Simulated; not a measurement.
Which functional gave which column?

SrO in space group Fm-3m was relaxed by PAW and its harmonic phonons by finite displacements (no LO-TO term; negative means unstable) computed by all-electron LAPW, scalar-relativistic, once under each of LDA, PBEsol, r²SCAN.

```json
{"quantity": "volume (Å³/atom)", "A": "17.18", "B": "16.81", "C": "16.24"}
{"quantity": "cell", "A": "a = 5.161 Å", "B": "a = 5.123 Å", "C": "a = 5.064 Å"}
{"quantity": "highest mode", "A": "432 cm⁻¹", "B": "424 cm⁻¹", "C": "437 cm⁻¹"}
{"quantity": "lowest at L", "A": "107 cm⁻¹", "B": "105 cm⁻¹", "C": "111 cm⁻¹"}
{"quantity": "lowest at X", "A": "125 cm⁻¹", "B": "124 cm⁻¹", "C": "126 cm⁻¹"}
{"quantity": "highest at Γ", "A": "213 cm⁻¹", "B": "203 cm⁻¹", "C": "216 cm⁻¹"}
```

Task: Which column belongs to which functional?

Result: A is r²SCAN, B is PBEsol, C is LDA. The volumes rise from LDA over PBEsol to r²SCAN here. LDA's overbinding makes it the smallest as a rule; the order of the other two is common but has exceptions.

Settings: (A) k mesh 8×8×8, fixed occupations, basis error target 0.5 meV/atom. (B) k mesh 8×8×8, fixed occupations, basis error target 1 meV/atom. (C) k mesh 8×8×8, fixed occupations, basis error target 0.5 meV/atom.

Wall time of the runs, where recorded: PBEsol phonon run, 57 s on 2 threads of AMD EPYC 9R45 (Zen 5); LDA phonon run, 1.9 min on 2 threads of Intel Xeon Platinum 8488C (Sapphire Rapids); r2SCAN phonon run, 4.9 min on one thread of Intel Xeon 6975P-C (Granite Rapids). This isn't a like-for-like benchmark. The hosts were shared, and the program was a development build.
